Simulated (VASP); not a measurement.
Here is a VASP 6.6.1 calculation.

INCAR

```
SYSTEM = Cs2AgSbBr6
PREC = Accurate ; ENCUT = 300
EDIFF = 1E-7 ; ISMEAR = 0
SIGMA = 0.03 ; LREAL = .FALSE.
LASPH = .TRUE. ; NELM = 80
ALGO = Normal ; ISIF = 3
LWAVE = .FALSE. ; LCHARG = .FALSE.
GGA = PE ; IBRION = 2
NSW = 90 ; EDIFFG = -0.005
```

The input KPOINTS:

```
regular mesh
0
G
  2 2 2
  0 0 0
```

Contents of POSCAR:

```
Cs2AgSbBr6                              
1.0
    0.0000000000      5.7091523060      5.7091523060
    5.7091523060      0.0000000000      5.7091523060
    5.7091523060      5.7091523060      0.0000000000
  Cs              Ag              Sb              Br            
     2     1     1     6
Direct
     0.7500000000000000    0.7500000000000000    0.7500000000000000
     0.2500000000000000    0.2500000000000000    0.2500000000000000
     0.5000000000000000    0.5000000000000000    0.5000000000000000
     0.0000000000000000    0.0000000000000000    0.0000000000000000
     0.7523020502719659    0.2476979497280341    0.2476979497280341
     0.2476979497280341    0.2476979497280341    0.7523020502719659
     0.2476979497280341    0.7523020502719659    0.7523020502719659
     0.2476979497280341    0.7523020502719659    0.2476979497280341
     0.7523020502719659    0.2476979497280341    0.7523020502719659
     0.7523020502719659    0.7523020502719659    0.2476979497280341
```

Potentials or basis: VASP PAW PBE potentials, release 64 (Cs_sv, Ag, Sb, Br).

Launch:

```console
$ cat potpaw_PBE.64/Cs_sv/POTCAR potpaw_PBE.64/Ag/POTCAR potpaw_PBE.64/Sb/POTCAR potpaw_PBE.64/Br/POTCAR > POTCAR
$ mpirun -np 2 vasp_std > vasp.out
```

Task: Predict the band gap on the k mesh.

Result: 0.88 eV, indirect (least direct gap 1.99 eV).

Final structure:
```
Cs Ag Sb Br
1.0
     0.00000    5.70915    5.70915
     5.70915    0.00000    5.70915
     5.70915    5.70915    0.00000
Cs Ag Sb Br
2 1 1 6
Direct
  0.75000 0.75000 0.75000
  0.25000 0.25000 0.25000
  0.50000 0.50000 0.50000
  0.00000 0.00000 0.00000
  0.75230 0.24770 0.24770
  0.24770 0.24770 0.75230
  0.24770 0.75230 0.75230
  0.24770 0.75230 0.24770
  0.75230 0.24770 0.75230
  0.75230 0.75230 0.24770
```

Caveat: the k mesh is coarse (spacing up to 0.48 Å⁻¹), so the values aren't converged; the relaxation stopped at its first step, so nothing moved; spin-orbit coupling is left out, which moves the levels of the heavy elements. A k mesh can miss the band edges.

Cost: the PBE cell relaxation behind this (10 atoms in its input) needed 28 s on 2 MPI ranks of Intel Xeon Platinum 8488C (Sapphire Rapids). The host was shared, so the time is rough.
